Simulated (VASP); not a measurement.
# Cd₃₁S₃₂: screened Coulomb integrals of an active space by constrained RPA

Cd₃₁S₃₂, defect, 63 atoms in the cell. PBE, constrained RPA for the effective Coulomb interaction; PAW potentials Cd_GW, S_GW (PBE set).

Target states: the levels about the Fermi energy that stand apart from the rest (chosen by energy alone, so states of the host may be among them); Empty bands asked for: 260; Cutoff of the response function (eV): 80.

## Input

INCAR.step1:
```
SYSTEM = Cd31S32
ENCUT = 280
PREC = Normal
ISMEAR = 0
SIGMA = 0.05
LASPH = .TRUE.
EDIFF = 1E-5
GGA = PE
ISYM = 0
ISPIN = 2
MAGMOM = 63*0.05
LREAL = Auto
ALGO = Fast
IBRION = 2
NSW = 25
EDIFFG = -0.04
NELM = 80
LWAVE = .FALSE.
LCHARG = .FALSE.
```

INCAR.step2:
```
SYSTEM = Cd31S32
ENCUT = 280
PREC = Accurate
ISMEAR = -1
SIGMA = 0.05
LASPH = .TRUE.
EDIFF = 1E-7
GGA = PE
ISYM = 0
ALGO = Normal
NELM = 150
LWAVE = .TRUE.
LCHARG = .FALSE.
```

INCAR.step3, as INCAR.step2 but for:
```
- NELM = 150
+ NELM = 40
+ NELMIN = 12
+ NBANDS = 542
+ LOPTICS = .TRUE.
```

INCAR.step4:
```
SYSTEM = Cd31S32
ENCUT = 280
PREC = Accurate
ISMEAR = -1
SIGMA = 0.05
LASPH = .TRUE.
GGA = PE
ISYM = 0
ALGO = CRPA
NBANDS = 544
ENCUTGW = 80
PRECFOCK = Fast
LOCALIZED_BASIS = BLOCH
LWAVE = .FALSE.
LCHARG = .FALSE.
NCRPA_BANDS = 281 282 283
NTARGET_STATES = 281 282 283
```

KPOINTS:
```
k-points
0
Gamma
  1 1 1
```

POSCAR.step1:
```
Cd31S32
1.0
   11.6660000000      0.0000000000      0.0000000000
    0.0000000000     11.6660000000      0.0000000000
    0.0000000000      0.0000000000     11.6660000000
Cd S
31 32
Direct
    0.7500000000      0.2500000000      0.0000000000
    0.7500000000      0.0000000000      0.2500000000
    0.0000000000      0.0000000000      0.0000000000
    0.2500000000      0.2500000000      0.0000000000
    0.5000000000      0.5000000000      0.0000000000
    0.7500000000      0.7500000000      0.0000000000
    0.2500000000      0.0000000000      0.2500000000
    0.5000000000      0.2500000000      0.2500000000
    0.7500000000      0.5000000000      0.2500000000
    0.5000000000      0.0000000000      0.5000000000
    0.7500000000      0.2500000000      0.5000000000
    0.7500000000      0.0000000000      0.7500000000
    0.0000000000      0.5000000000      0.0000000000
    0.2500000000      0.7500000000      0.0000000000
    0.0000000000      0.2500000000      0.2500000000
    0.2500000000      0.5000000000      0.2500000000
    0.5000000000      0.7500000000      0.2500000000
    0.0000000000      0.0000000000      0.5000000000
    0.2500000000      0.2500000000      0.5000000000
    0.5000000000      0.5000000000      0.5000000000
    0.7500000000      0.7500000000      0.5000000000
    0.2500000000      0.0000000000      0.7500000000
    0.5000000000      0.2500000000      0.7500000000
    0.7500000000      0.5000000000      0.7500000000
    0.0000000000      0.7500000000      0.2500000000
    0.0000000000      0.5000000000      0.5000000000
    0.2500000000      0.7500000000      0.5000000000
    0.0000000000      0.2500000000      0.7500000000
    0.2500000000      0.5000000000      0.7500000000
    0.5000000000      0.7500000000      0.7500000000
    0.0000000000      0.7500000000      0.7500000000
    0.8750000000      0.3750000000      0.3750000000
    0.1250000000      0.6250000000      0.3750000000
    0.1250000000      0.3750000000      0.6250000000
    0.3750000000      0.3750000000      0.3750000000
    0.6250000000      0.6250000000      0.3750000000
    0.8750000000      0.8750000000      0.3750000000
    0.1250000000      0.1250000000      0.3750000000
    0.6250000000      0.3750000000      0.6250000000
    0.8750000000      0.6250000000      0.6250000000
    0.1250000000      0.8750000000      0.6250000000
    0.8750000000      0.3750000000      0.8750000000
    0.1250000000      0.6250000000      0.8750000000
    0.1250000000      0.3750000000      0.1250000000
    0.3750000000      0.8750000000      0.3750000000
    0.6250000000      0.1250000000      0.3750000000
    0.3750000000      0.6250000000      0.6250000000
    0.6250000000      0.8750000000      0.6250000000
    0.8750000000      0.1250000000      0.6250000000
    0.3750000000      0.3750000000      0.8750000000
    0.6250000000      0.6250000000      0.8750000000
    0.8750000000      0.8750000000      0.8750000000
    0.1250000000      0.1250000000      0.8750000000
    0.6250000000      0.3750000000      0.1250000000
    0.8750000000      0.6250000000      0.1250000000
    0.1250000000      0.8750000000      0.1250000000
    0.3750000000      0.1250000000      0.6250000000
    0.3750000000      0.8750000000      0.8750000000
    0.6250000000      0.1250000000      0.8750000000
    0.3750000000      0.6250000000      0.1250000000
    0.6250000000      0.8750000000      0.1250000000
    0.8750000000      0.1250000000      0.1250000000
    0.3750000000      0.1250000000      0.1250000000
```

Commands (each step's output is kept before the next begins):
```
cat potpaw_PBE.64/Cd_GW/POTCAR potpaw_PBE.64/S_GW/POTCAR > POTCAR
cp INCAR.step1 INCAR
cp POSCAR.step1 POSCAR
mpirun -np 8 vasp_gam > vasp.out
cp CONTCAR POSCAR
rm WAVECAR CHG
cp INCAR.step2 INCAR
mpirun -np 8 vasp_std > vasp.out
cp INCAR.step3 INCAR
mpirun -np 8 vasp_std > vasp.out
cp INCAR.step4 INCAR
mpirun -np 8 vasp_std > vasp.out
```

## Result

- Screened Coulomb integral, mean over all pairs of target states (eV): 0.39
- Bare Coulomb integral, mean over all pairs (eV): 3.69

Target levels:

| Band | Energy (eV) | Occupation |
|---|---|---|
| 281 | 2.56 | 0.67 |
| 282 | 2.56 | 0.67 |
| 283 | 2.56 | 0.67 |

Screened density-density integrals (eV):

| Band | 281 | 282 | 283 |
|---|---|---|---|
| 281 | 0.42 | 0.37 | 0.37 |
| 282 | 0.37 | 0.42 | 0.37 |
| 283 | 0.37 | 0.37 | 0.41 |

Screened exchange integrals (eV):

| Band | 281 | 282 | 283 |
|---|---|---|---|
| 281 | 0.42 | 0.03 | 0.03 |
| 282 | 0.03 | 0.42 | 0.03 |
| 283 | 0.03 | 0.03 | 0.41 |

Bare density-density integrals (eV):

| Band | 281 | 282 | 283 |
|---|---|---|---|
| 281 | 3.75 | 3.65 | 3.67 |
| 282 | 3.65 | 3.75 | 3.67 |
| 283 | 3.67 | 3.67 | 3.73 |

Limits: bands 281, 282 and 283 have equal energies, and equal levels are mixed arbitrarily, so single integrals with them aren't fixed; at Gamma alone the cell of 63 atoms responds, the targets' own transitions included, like a medium with a dielectric constant of 11.2, and the screened values are too low where the host's own constant is smaller; no larger cell was tried.

VASP 6.6.1 took 2697 s on 8 cores (Intel Xeon Platinum 8259CL @ 2.50GHz (Skylake/Cascade Lake)), a shared host.
